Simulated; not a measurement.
Runs of the program on Ti2O. Symmetry: P-3m1, No. 164, trigonal system. Conventional cell: a = 2.919 Å, b = 2.919 Å, c = 4.713 Å, α = 90.00°, β = 90.00°, γ = 120.00°. Ti (site symmetry 3m) has 3 O at 2.14 Å as nearest neighbours. O (site symmetry -3m) is surrounded by 6 Ti at 2.14 Å.

```csv
task,potentials or basis,k mesh,cutoff (eV),smearing,basis error allowed,mesh quality,gap on the mesh (eV),pressure (GPa),largest force (eV/Å)
single point,"all-electron LAPW, scalar-relativistic",6 × 6 × 4,319,fermi-dirac 0.03 eV,0.002 eV/atom,coarse,none,(a),1.25
density of states,all-electron PAW datasets made for the crystal,10 × 10 × 6,380,fermi-dirac 0.05 eV,-,not flagged,none,4.4,1.33
elastic constants,"all-electron LAPW, scalar-relativistic",8 × 8 × 4,338,fermi-dirac 0.05 eV,0.002 eV/atom,coarse,none,5.2,-
phonons,"all-electron LAPW, scalar-relativistic",10 × 10 × 6,338,fermi-dirac 0.05 eV,0.002 eV/atom,not flagged,none,-,1.33
```

Alike in all rows: level PBEsol; no spin polarisation; cell as given.

**Question.** Fill in the values left out.

**Answer.** (a) 4.5.

Caveats: some runs use coarse meshes; semilocal functionals often make such compounds metallic where correlation or magnetic order opens a gap, which also shifts bond lengths; forces of over 1 eV/Å show positions far from the minimum, so gaps and moduli don't describe the material at rest (some runs); the k mesh is thin for a metal, which can move the energy by tens of meV per atom (some runs); a metal's response needs a denser mesh (some runs); the program warned that the printed levels may be off, so bands, gaps and densities of states are rough (some runs); the cell is more than 3 GPa from zero pressure, which shifts response properties (some runs); elastic constants of metals need much finer meshes, so these are rough (some runs).

A gap of «none» marks a metal or a gap under the smearing width.

The runs don't all hold the same shells in valence.

Time and hardware: 4 timed runs behind this needed 4.7 s to 4.3 min of wall time each, on 2 threads of Arm Neoverse V1. Of these: PBEsol single point (3 atoms), 4.7 s; PBEsol phonon run, 2.5 min; PBEsol elastic-constant run (3 atoms), 4.3 min. Launch command: `dft run input.yaml --threads 2 --pin off --max-ram 8192MiB --backend cpu --events-out ev --progress --plain --runs-dir out`. The times give a sense of scale, and aren't a controlled comparison. The hosts were shared, so the times are rough. The program was a development build.
